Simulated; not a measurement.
# ZrGeSe (PbFCl type): a single-point run

Wanted: a converged single-point run for ZrGeSe (PbFCl type), and a check of what comes out. The structure is shown as the input types it.

Program: an electronic-structure code. Level of theory: DFT r2SCAN, scalar-relativistic, plane waves, PAW. These are calculated values, not measurements.

1 further run of the same task is left out (it didn't finish).

**Experimental background.**

Shubnikov–de Haas oscillations of single crystals grown by iodine vapour transport give two frequencies at 3 K with the field along c, Fα = 44.3 T and Fβ = 228.3 T [1]. With the field tilted by 80° from c towards a, a frequency of 21 T is reported for Fα [1], though its assignment to this branch is less certain at so high a tilt. Fβ behaves in a nearly two-dimensional way, growing approximately as 1/cos θ until it is lost near 60° [1]. The oscillation pattern itself changes near 45°, which the source takes as a sign of several Fermi-surface components [1]. For the field along c, the thermal damping of the Fourier amplitudes, analysed at an averaged inverse field, gives cyclotron masses of 0.25 m₀ for the α orbit and 0.27 m₀ for the β orbit [1]. These masses include electron–phonon enhancement, which tends to raise them above the bare band masses of a static calculation.

Room-temperature infrared reflectivity of vapour-transport-grown single crystals, with the light polarised in the ab plane, shows an optical-conductivity peak (L4) at 1.30 eV, assigned to transitions between the bands of the nonsymmorphic Dirac cones [2]. This energy is the position of a fitted Lorentz oscillator, not an absorption onset or a gap. For polarisation along c, two pressure-induced excitations were followed at room temperature in a diamond anvil cell with CsI as the medium. Between 1.5 and 6 GPa, F1 moves down from 0.82 to 0.61 eV, while F2 moves up slightly from 1.52 to 1.58 eV [2].

Sources

[1] "Electronic Transport Evidence for Topological Nodal-Line Semimetals of ZrGeSe single crystals" (2019, arXiv:1907.04762)
[2] "In-plane and out-of-plane optical response of the nodal-line semimetals ZrGeS and ZrGeSe" (2022, arXiv:2208.05177)

The runs below aren't set against these values.

## 1. The starting structure

It takes space group P4/nmm (No. 129, tetragonal). Conventional cell: a = 3.716 Å, b = 3.716 Å, c = 8.384 Å, α = 90.00°, β = 90.00°, γ = 90.00°. Zr (site symmetry 4mm) is surrounded by 5 Se at 2.80 to 3.04 Å and 4 Ge at 2.87 Å. Ge (site symmetry -4m2) is surrounded by 4 Ge at 2.63 Å and 4 Zr at 2.87 Å. Se (site symmetry 4mm) is surrounded by 5 Zr at 2.80 to 3.04 Å.

Structure file:

```cif
data_structure
_symmetry_space_group_name_H-M 'P 1'
_symmetry_Int_Tables_number 1
_cell_length_a 3.7162
_cell_length_b 3.7162
_cell_length_c 8.3844
_cell_angle_alpha 90.000
_cell_angle_beta 90.000
_cell_angle_gamma 90.000
_cell_volume 115.79
loop_
_atom_site_label
_atom_site_type_symbol
_atom_site_fract_x
_atom_site_fract_y
_atom_site_fract_z
_atom_site_occupancy
Zr1 Zr 0.50000 0.00000 0.26065 1
Zr2 Zr 0.00000 0.50000 0.73935 1
Ge1 Ge 0.00000 0.00000 0.00000 1
Ge2 Ge 0.50000 0.50000 0.00000 1
Se1 Se 0.50000 0.00000 0.62304 1
Se2 Se 0.00000 0.50000 0.37696 1
```

## 2. The run

File input.yaml:

```yaml
crystal:
  lattice:
    - [3.7161550456, 0.0, 0.0]
    - [0.0, 3.7161550456, 0.0]
    - [0.0, 0.0, 8.3844334096]
  atoms:
    - { symbol: Zr, position: [0.5, 0.0, 0.260654867] }
    - { symbol: Zr, position: [0.0, 0.5, 0.739345133] }
    - { symbol: Ge, position: [0.0, 0.0, 0.0] }
    - { symbol: Ge, position: [0.5, 0.5, 0.0] }
    - { symbol: Se, position: [0.5, 0.0, 0.6230400062] }
    - { symbol: Se, position: [0.0, 0.5, 0.3769599938] }
basis:
  ecutwfc: 500
  ecutrho_ratio: 4
kpoints:
  mp_grid: { grid: [1, 1, 1] }
hamiltonian:
  xc: r2scan
scf:
  occupations: { method: gaussian, width: 0.05 }
  max_iter: 50
output:
  forces: true
  stress: true
```

On the command line:

```sh
> dft run input.yaml --threads 4 --pin off --max-ram 7168MiB --backend cpu --events-out ev --progress --plain --runs-dir out
```

What happens when this is run?

The run converged and reported no error. It gives a pressure of 19 GPa and a largest force of 3.7 eV/Å, which is large; a structure far from rest gives such values too, whatever the setting.

The suspect setting: kpoints.mp_grid.grid is [1, 1, 1]. Band dispersion is ignored when only one k-point is used.

Run again and compare: set kpoints.mp_grid.grid to [8, 8, 4].

Run times: of two timed runs behind this (inputs of 6 atoms), the shorter took 1.2 s of wall time and the longer 42 s, on 4 threads of Arm Neoverse V2. For example: r2SCAN single point, 42 s. The hosts were shared, and the program was a development build.
